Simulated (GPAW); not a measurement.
Wanted: an ASE script for a GPAW 26.7.0 run.

```
Task                : relaxation of cell and atoms
Functional          : PBEsol
Dispersion          : D3(BJ)+ATM
Potentials or basis : PAW data sets generated in the run's folder for this functional
Cutoff              : 800 eV
Basis               : pw
k mesh              : 9 × 9 × 3
Occupations         : fermi-dirac, width 0.05 eV
Spin                : no spin polarisation
Maxiter             : 150
Optimizer           : BFGS
Fmax                : 0.02 eV/Å
Max steps           : 60
Convergence         : density=1e-05 forces=0.0001
```

Crystal: BN.

```
CELL_PARAMETERS angstrom
2.49824 0.00000 0.00000
-1.24912 2.16354 0.00000
0.00000 0.00000 6.63570
ATOMIC_POSITIONS crystal
N 0.66667 0.33333 0.25000
N 0.33333 0.66667 0.75000
B 0.66667 0.33333 0.75000
B 0.33333 0.66667 0.25000
```

One way to write it, as run:

run.py

```python
from ase import Atoms
from ase.calculators.mixing import SumCalculator
from ase.filters import FrechetCellFilter
from ase.io import write
from ase.optimize import BFGS
from dftd3.ase import DFTD3
from gpaw import GPAW, PW, setup_paths

setup_paths.insert(0, '.')

atoms = Atoms(['N', 'N', 'B', 'B'],
              cell=[[2.49824, 0.0, 0.0],
                    [-1.24912, 2.1635393048, 0.0],
                    [0.0, 0.0, 6.6357]],
              scaled_positions=[[0.6666666667, 0.3333333333, 0.25],
                                [0.3333333333, 0.6666666667, 0.75],
                                [0.6666666667, 0.3333333333, 0.75],
                                [0.3333333333, 0.6666666667, 0.25]],
              pbc=True)

calc = GPAW(mode=PW(800),
            xc='PBEsol',
            kpts={'size': (9, 9, 3), 'gamma': True},
            occupations={'name': 'fermi-dirac', 'width': 0.05},
            nbands=18,
            convergence={'density': 1e-05, 'forces': 0.0001},
            maxiter=150,
            txt='gpaw.txt')
atoms.calc = SumCalculator([calc, DFTD3(damping='d3bj', params_tweaks=dict(method='pbesol', atm=True))])
opt = BFGS(FrechetCellFilter(atoms), trajectory='relax.traj', logfile='-')
done = opt.run(fmax=0.02, steps=60)
calc.write('gs.gpw')
write('result.traj', atoms)
print('Converged:', done)
print('Cell:', atoms.cell.cellpar().round(4))
print('Volume:', round(atoms.get_volume(), 4))
print(atoms.get_scaled_positions().round(5))
```

Potentials or basis: PAW data sets generated in the run's folder for this functional, pw.

Command:

```sh
$ gpaw-setup -f PBEsol B N
$ OMP_NUM_THREADS=1 python run.py
```

Results of the run:

```yaml
Relaxed_volume: 8.52 Å³/atom
Relaxed_cell: a = 2.500 Å, b = 2.500 Å, c = 6.295 Å, α = 90.00°, β = 90.00°, γ = 120.00°
Space_group_after_relaxing_to_0.05_Å: P6_3/mmc (No. 194)
Energy_gained_by_relaxing: -0.2 meV/atom
Ionic_steps: 8
Pressure_after_relaxing: 0.0 GPa
Largest_force_after_relaxing: 0.004 eV/Å
Band_gap_on_the_k_mesh: 4.27 eV, indirect (least direct gap 4.45 eV)
Dispersion_energy_per_atom: -0.097 eV
```

Caveat: the real-space grid changes only in steps as the cell moves; an odd mesh through Γ misses points on the zone boundary, where band edges often lie.

Wall time 92 s on 1 thread of Intel(R) Xeon(R) 6975P-C (Granite Rapids), with other jobs on the host, peak memory 0.27 GiB.
